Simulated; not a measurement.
Defect calculation, host Te2W

These are results of an electronic-structure code, DFT PBE+D3(BJ), scalar-relativistic, plane waves, PAW, not measurements. Settings: 420 eV cutoff, 3×3×2 k-mesh, shifted by half a step, Gaussian smearing of 0.01 eV, collinear spin in charge 0, +2 alone.

Host crystal, relaxed:

```xyz
6
Lattice="3.4999 0.0000 0.0000 -1.7499 3.0310 0.0000 0.0000 0.0000 13.7428" Properties=species:S:1:pos:R:3 pbc="T T T"
Te    0.0000    2.0207   12.1327
Te    1.7499    1.0103    1.6101
Te    1.7499    1.0103    5.2613
Te    0.0000    2.0207    8.4816
W     0.0000    2.0207    3.4357
W     1.7499    1.0103   10.3071
```

Supercell of 24 atoms, rows in host cell vectors: -2 0 0; 0 -2 0; 0 0 1. Atoms relax at the host's cell from a start displaced at random by 0.06 Å near the defect, so other minima may exist. The cell is small, so energies carry finite-size errors of tenths of an eV. The host's Kohn–Sham gap is 0.69 eV. Atoms are taken from and returned to the elements' standard states. Charged cells are corrected for image charges with the computed static dielectric tensor (mean 17.6) and aligned with the host's potential at far atoms (alignment terms reach 0.45 eV; the program doubts the alignment in some charges, where it is up to 0.45 eV). No band-filling term is added, and the Fermi level counts from the host's valence band top.

Spin-orbit coupling is left out, which matters for the bands and energies of heavy elements. Starting moments were lost in some runs.

The defect is an interstitial at (0.000, 0.000, 0.179) of the host cell.

| charge | E_f at the valence band top (eV) | over the neutral state (eV) | moment (μB) | largest move (Å) | atoms near the site |
| --- | --- | --- | --- | --- | --- |
| +3 | 0.87 | -0.26 | 0.00 | 1.03 | 1 W at 2.11 Å, 1 W at 2.25 Å, 1 W at 2.26 Å, 2 Te at 2.55 Å, 2 Te at 2.56 Å |
| +2 | 0.99 | -0.14 | 0.10 | 0.99 | 2 W at 2.26 Å, 1 W at 2.28 Å, 2 Te at 2.67 Å, 4 Te at 2.70 Å |
| +1 | 0.97 | -0.17 | 0.00 | 0.98 | 3 W at 2.27 Å, 5 Te at 2.69 Å, 1 Te at 2.70 Å |
| 0 | 1.13 | 0.00 | 0.11 | 1.00 | 1 W at 2.18 Å, 1 W at 2.21 Å, 1 W at 2.40 Å, 2 Te at 2.54 Å, 2 Te at 2.75 Å, 2 Te at 2.80 Å |

Among the charges computed the stable one is +3 at the valence band top, changing to +1 at 0.05 eV, changing to 0 at 0.17 eV. In charge +2 the extra carrier would gain by moving to a band edge of the host, so it isn't bound in the gap. In charge +3, +2, +1, 0 the cell has partly filled bands: a level of the defect may be part filled, the carrier may sit in the host's bands, or levels may cross between the k points, so transitions that involve it are doubtful. Without the alignment that the program doubts, the level (+3/+2) would lie at -0.34 eV, outside the gap, so these runs don't decide whether the defect changes charge there. Other sites of the defect weren't tried. Fractional moments come from partly filled bands of the small cell.

**Question.** Which element is it? Judge by the nearest distance in charge 0 and covalent radii.
A. B
B. Se
C. Au
D. Ni
E. Bi

**Answer.** A. The nearest neighbour is W at 2.18 Å, and the summed covalent radii with W are 2.98 Å for Au, 2.46 Å for B, 3.10 Å for Bi, 2.86 Å for Ni, 2.82 Å for Se, so B fits best. Bonds can miss such sums by a tenth of an ångström or more.

This form isn't the usual stable structure of the compound.

Wall times, where recorded: PBE+D3(BJ) single point (24 atoms), 5.5 s on 4 threads of AMD EPYC 7R43 (Zen 3); PBE+D3(BJ) relaxation (4 runs, 25 atoms), 74 s to 9 min each on 4 threads of AMD EPYC 9R45 (Zen 5). Launch command: `dft run input.yaml --threads 4 --pin off --max-ram 10240MiB --backend cpu --events-out ev --progress --plain --runs-dir out`. The times give a sense of scale, and aren't a controlled comparison. The machines were shared, and the program was a development build.
